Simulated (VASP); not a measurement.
# CsBr (Pm-3m) in VASP: notebook

One crystal, CsBr, is run at these levels: PBE; tasks: single point.

Everything below comes from runs of VASP 6.6.1. Logs are shortened: lines on timing, memory, paths and dates and some standing lists are left out, and cuts for length are marked.

### 1 The structure

Symmetry: Pm-3m, No. 221, cubic system. The conventional cell has a = 4.326 Å, b = 4.326 Å, c = 4.326 Å, α = 90.00°, β = 90.00°, γ = 90.00°. Cs (site symmetry m-3m) is surrounded by 8 Br at 3.75 Å. Around Br (site symmetry m-3m) lie 8 Cs at 3.75 Å.

The cell comes from a database or a generator and needn't be the stable form of this composition.

### 2 Single point, PBE

Input file INCAR:

```
SYSTEM = CsBr
PREC     = Accurate       ! precision mode
ENCUT    = 400            ! plane-wave cutoff, eV
EDIFF    = 1E-6           ! SCF threshold, eV
ISMEAR   = 0              ! smearing method
SIGMA    = 0.2            ! smearing width, eV
LREAL    = .FALSE.        ! projectors in reciprocal space
LASPH    = .TRUE.         ! aspherical terms in the spheres
NELM     = 100            ! most SCF steps
ALGO     = Normal         ! electronic algorithm
ISIF     = 2              ! what is computed and relaxed
LWAVE    = .FALSE.        ! write WAVECAR
LCHARG   = .FALSE.        ! write CHGCAR
GGA      = PE             ! functional
ADDGRID  = .FALSE.
```

Input file KPOINTS:

```
regular mesh
0
G
  4 4 4
  0 0 0
```

Input file POSCAR:

```
CsBr
1.0
    4.3256222200      0.0000000000      0.0000000000
    0.0000000000      4.3256222200      0.0000000000
    0.0000000000      0.0000000000      4.3256222200
Cs Br
1 1
Direct
    0.0000000000      0.0000000000      0.0000000000
    0.5000000000      0.5000000000      0.5000000000
```

Potentials or basis: VASP PAW PBE potentials, release 64 (Cs_sv, Br).

On the command line:

```
$ cat potpaw_PBE.64/Cs_sv/POTCAR potpaw_PBE.64/Br/POTCAR > POTCAR
$ mpirun -np 1 vasp_std > vasp.out
```

OUTCAR:

```text
SYSTEM = CsBr
   PREC = Accurate
   ENCUT = 400
   EDIFF = 1E-6
   ISMEAR = 0
   LREAL = .FALSE.
   LASPH = .TRUE.
   NELM = 100
   ISIF = 2
   GGA = PE

 Found     10 irreducible k-points:

 Following reciprocal coordinates:
            Coordinates               Weight
  0.000000  0.000000  0.000000      1.000000
  0.250000  0.000000  0.000000      6.000000
  0.500000  0.000000  0.000000      3.000000
  0.250000  0.250000  0.000000     12.000000
  0.500000  0.250000  0.000000     12.000000
  0.500000  0.500000  0.000000      3.000000
   k-points           NKPTS =     10   k-points in BZ     NKDIM =     10   number of bands    NBANDS=     12
   number of dos      NEDOS =    301   number of ions     NIONS =      2
   total plane-waves  NPLWV =  21952
   dimension x,y,z NGX =    28 NGY =   28 NGZ =   28
   dimension x,y,z NGXF=    56 NGYF=   56 NGZF=   56
   ions per type =               1   1
   NGX,Y,Z   is equivalent  to a cutoff of  10.76, 10.76, 10.76 a.u.
   NGXF,Y,Z  is equivalent  to a cutoff of  21.52, 21.52, 21.52 a.u.
 SYSTEM =  CsBr
   PREC   = accura    normal or accurate (medium, high low for compatibility)
   ISTART =      0    job   : 0-new  1-cont  2-samecut
   ICHARG =      2    charge: 1-file 2-atom 10-const
   ISPIN  =      1    spin polarized calculation?
   LNONCOLLINEAR =      F non collinear calculations
   LSORBIT =      F    spin-orbit coupling
   LASPH  =      T    aspherical Exc in radial PAW
   ENCUT  =  400.0 eV  29.40 Ry    5.42 a.u.   7.05  7.05  7.05*2*pi/ulx,y,z
   NELM   =    100;   NELMIN=  2; NELMDL= -5     # of ELM steps
   EDIFF  = 0.1E-05   stopping-criterion for ELM
   LREAL  =      F    real-space projection
   EDIFFG = 0.1E-04   stopping-criterion for IOM
   NSW    =      0    number of steps for IOM
   IBRION =     -1    ionic relax: 0-MD 1-quasi-New 2-CG
   NFREE  =      0    steps in history (QN), initial steepest desc. (CG)
   ISIF   =      2    stress and relaxation
   ISYM   =      2    0-nonsym 1-usesym 2-fastsym
   POTIM  = 0.5000    time-step for ionic-motion
   TEBEG  =    0.0;   TEEND  =   0.0 temperature during run
   PSTRESS=    0.0 pullay stress
   NELECT =      16.0000    total number of electrons
   NUPDOWN=      -1.0000    fix difference up-down
   EMIN   =  10.00;   EMAX   =-10.00  energy-range for DOS
   EFERMI =   0.00;   METHOD = LEGACY
   ISMEAR =     0;   SIGMA  =   0.20  broadening in eV -4-tet -1-fermi 0-gaus
   EFERMI_NEDOS =   21; number of points for ismear=-14 and -15
   IALGO  =     38    algorithm
   IMIX   =      4    mixing-type and parameters
     AMIX     =   0.40;   BMIX     =  1.00
     AMIX_MAG =   1.60;   BMIX_MAG =  1.00
  volume/ion in A,a.u.               =      40.47       273.09
  Fermi-wavevector in a.u.,A,eV,Ry     =   0.953673  1.802181 12.374397  0.909493
  Thomas-Fermi vector in A             =   2.082350
   LORBIT       =      0    0 simple, 1 ext, 2 COOP (PROOUT), +10 PAW based schemes
   GGA     = PE    functional components
   LHFCALC =     F    Hartree Fock is set to
   AEXX    =    0.0000 exact exchange contribution
   IVDW    =     0    specifies the selected vdW correction
   LEPSILON=     F    determine dielectric tensor
   LRPA    =     F    only Hartree local field effects (RPA)
 non-spin polarized calculation
 Gauss-broadening in eV      SIGMA  =   0.20
  energy-cutoff  :      400.00
  volume of cell :       80.94
 maximum number of plane-waves:      1492
   NGX = 15   NGY = 15   NGZ = 15

 number of electron      16.0000003 magnetization

 Free energy of the ion-electron system (eV)
  ---------------------------------------------------
  ext. energy  EPLUGINS =         0.00000000
  ---------------------------------------------------
  free energy    TOTEN  =        -6.01518326 eV

  energy without entropy =       -6.01518326  energy(sigma->0) =       -6.01518326

 E-fermi :   0.5341     XC(G=0):  -7.9520

 val. band max:       -0.4276107371   @ k =   0.5000   0.5000   0.0000
 cond. band min:       3.9792435830   @ k =   0.0000   0.0000   0.0000
 fundamental gap:      4.4068543201
 Fermi energy:         0.5340596474

 k-point     1 :       0.0000    0.0000    0.0000
  band No.  band energies     occupation
      1     -20.2497      2.00000
      2     -12.7655      2.00000
      3      -6.8552      2.00000
      4      -6.8552      2.00000
      5      -6.8552      2.00000
      6      -0.4373      2.00000
      7      -0.4373      2.00000
      8      -0.4373      2.00000
      9       3.9792      0.00000
     10       4.5077      0.00000
     11       4.5077      0.00000
     12       8.6020      0.00000

 k-point     2 :       0.2500    0.0000    0.0000
  band No.  band energies     occupation
      1     -20.2260      2.00000
      2     -12.7704      2.00000
      3      -7.0480      2.00000
      4      -6.8080      2.00000
      5      -6.8080      2.00000
      6      -1.1565      2.00000
      7      -0.5301      2.00000
      8      -0.5301      2.00000
      9       4.8845      0.00000
     10       5.2481      0.00000
     11       5.7134      0.00000
     12       8.3676      0.00000

 k-point     3 :       0.5000    0.0000    0.0000
  band No.  band energies     occupation
      1     -20.2020      2.00000
      2     -12.7773      2.00000
      3      -7.2187      2.00000
      4      -6.7594      2.00000
      5      -6.7594      2.00000
      6      -1.7024      2.00000
      7      -0.6271      2.00000
      8      -0.6271      2.00000
      9       5.4848      0.00000
     10       6.7403      0.00000
     11       7.1813      0.00000
     12       7.8965      0.00000

 k-point     4 :       0.2500    0.2500    0.0000
  band No.  band energies     occupation
      1     -20.2039      2.00000
      2     -12.7469      2.00000
      3      -7.1382      2.00000
      4      -7.0028      2.00000
      5      -6.7693      2.00000
      6      -1.1805      2.00000
      7      -0.7711      2.00000
      8      -0.5284      2.00000
      9       5.2919      0.00000
     10       5.6338      0.00000
     11       6.4969      0.00000
     12       7.4965      0.00000

 k-point     5 :       0.5000    0.2500    0.0000
  band No.  band energies     occupation
      1     -20.1816      2.00000
      2     -12.7240      2.00000
      3      -7.3060      2.00000
      4      -7.0992      2.00000
      5      -6.7296      2.00000
      6      -1.3415      2.00000
      7      -0.8370      2.00000
      8      -0.5307      2.00000
      9       5.3844      0.00000
     10       5.8191      0.00000
     11       7.3918      0.00000
     12       7.4372      0.00000

 k-point     6 :       0.5000    0.5000    0.0000
  band No.  band energies     occupation
      1     -20.1609      2.00000
      2     -12.6688      2.00000
      3      -7.3986      2.00000
      4      -7.3986      2.00000
      5      -6.6994      2.00000
      6      -0.9998      2.00000
      7      -0.9998      2.00000
      8      -0.4276      2.00000
      9       4.8152      0.00000
     10       5.0490      0.00000
     11       6.7708      0.00000
     12       6.7708      0.00000

 [... further k-points ...]

------------------------ aborting loop because EDIFF is reached ----------------------------------------

  FORCE on cell =-STRESS in cart. coord.  units (eV):
  Direction    XX          YY          ZZ          XY          YZ          ZX
  --------------------------------------------------------------------------------------
  -------------------------------------------------------------------------------------
  Total        0.3159437      0.3159437      0.3159437     -0.0000000     -0.0000000     -0.0000000
  in kB        6.2542402      6.2542402      6.2542402     -0.0000000     -0.0000000     -0.0000000
  external PRESSURE =       6.2542402 kB  Pullay stress =       0.0000000 kB

 VOLUME and BASIS-vectors are now :
 -----------------------------------------------------------------------------
  energy-cutoff  :      400.00
  volume of cell :       80.94
      direct lattice vectors                 reciprocal lattice vectors
     4.325622220  0.000000000  0.000000000     0.231180614  0.000000000  0.000000000
     0.000000000  4.325622220  0.000000000     0.000000000  0.231180614  0.000000000
     0.000000000  0.000000000  4.325622220     0.000000000  0.000000000  0.231180614

 POSITION                                       TOTAL-FORCE (eV/Angst)
 -----------------------------------------------------------------------------------
      0.00000      0.00000      0.00000         0.000000      0.000000      0.000000
      2.16281      2.16281      2.16281         0.000000      0.000000      0.000000
 -----------------------------------------------------------------------------------
    total drift:                                0.000000      0.000000      0.000000

  FREE ENERGIE OF THE ION-ELECTRON SYSTEM (eV)
  ---------------------------------------------------
  free  energy   TOTEN  =        -6.0151832611 eV

  energy  without entropy=       -6.0151832611  energy(sigma->0) =       -6.01518326
```

Wall time 7.7 s (1 thread of AMD EPYC 7R13 (Zen 3), shared host); peak memory 0.12 GiB.

These settings aren't checked as converged: the numbers below hold their error.

What came out:

```yaml
Free_energy: -6.0152 eV
Pressure: 0.6 GPa
Band_gap_on_the_k_mesh: 4.41 eV, indirect (least direct gap 4.42 eV)
```

Caveat: spin-orbit coupling is left out, which moves the levels of the heavy elements.

### 3 Single point, PBE

INCAR: that of step 2 with these lines changed.

```diff
@@ -5,3 +5,3 @@
 ISMEAR   = 0              ! smearing method
-SIGMA    = 0.2            ! smearing width, eV
+SIGMA    = 0.01           ! smearing width, eV
 LREAL    = .FALSE.        ! projectors in reciprocal space
```

KPOINTS is that of step 2.

POSCAR is that of step 2.

Potentials or basis: VASP PAW PBE potentials, release 64 (Cs_sv, Br).

On the command line:

```
$ cat potpaw_PBE.64/Cs_sv/POTCAR potpaw_PBE.64/Br/POTCAR > POTCAR
$ mpirun -np 1 vasp_std > vasp.out
```

Wall time 8.7 s (1 thread of AMD EPYC 7R13 (Zen 3), shared host); peak memory 0.12 GiB.

These settings aren't checked as converged: the numbers below hold their error.

Results:

```yaml
Free_energy: -6.0152 eV
Pressure: 0.6 GPa
Band_gap_on_the_k_mesh: 4.41 eV, indirect (least direct gap 4.42 eV)
```

Caveat: spin-orbit coupling is left out, which moves the levels of the heavy elements.

### 4 Single point, PBE

INCAR: that of step 3 with these lines changed.

```diff
@@ -1,3 +1,3 @@
 SYSTEM = CsBr
-PREC     = Accurate       ! precision mode
+PREC     = Low            ! precision mode
 ENCUT    = 400            ! plane-wave cutoff, eV
@@ -5,3 +5,3 @@
 ISMEAR   = 0              ! smearing method
-SIGMA    = 0.01           ! smearing width, eV
+SIGMA    = 0.05           ! smearing width, eV
 LREAL    = .FALSE.        ! projectors in reciprocal space
```

KPOINTS is that of step 3.

POSCAR is that of step 3.

On the command line:

```
$ cat potpaw_PBE.64/Cs_sv/POTCAR potpaw_PBE.64/Br/POTCAR > POTCAR
$ mpirun -np 1 vasp_std > vasp.out
```

It took 4.8 s on 1 thread of AMD EPYC 7R13 (Zen 3), shared host; peak memory 0.09 GiB.

These settings aren't checked as converged: the numbers below hold their error.

What came out:

```
Free energy            : -6.0148 eV
Pressure               : 0.6 GPa
Band gap on the k mesh : 4.41 eV, indirect (least direct gap 4.42 eV)
```

Caveat: spin-orbit coupling is left out, which moves the levels of the heavy elements.

### 5 Single point, PBE

INCAR: that of step 4 with these lines changed.

```diff
@@ -1,3 +1,3 @@
 SYSTEM = CsBr
-PREC     = Low            ! precision mode
+PREC     = Normal         ! precision mode
 ENCUT    = 400            ! plane-wave cutoff, eV
```

KPOINTS is that of step 4.

POSCAR is that of step 4.

On the command line:

```
$ cat potpaw_PBE.64/Cs_sv/POTCAR potpaw_PBE.64/Br/POTCAR > POTCAR
$ mpirun -np 1 vasp_std > vasp.out
```

Wall time 6.5 s (1 thread of AMD EPYC 7R13 (Zen 3), shared host); peak memory 0.11 GiB.

The run converged, but some of its settings lie outside the range that counts as converged, so its numbers aren't taken as properties of the crystal.

What came out:

* Free energy: -6.0152 eV
* Pressure: 0.6 GPa
* Band gap on the k mesh: 4.41 eV, indirect (least direct gap 4.42 eV)

Caveat: spin-orbit coupling is left out, which moves the levels of the heavy elements.

### 6 The reference run

An earlier run on the cell as given: functional PBE; potentials or basis VASP PAW PBE potentials, release 64 (Cs_sv, Br); cutoff 520 eV; k mesh 6 × 6 × 6; occupations fermi-dirac, width 0.05 eV; no spin polarisation.

- Pressure: 0.6 GPa
- Band gap on the k mesh: 4.41 eV, indirect (least direct gap 4.42 eV)
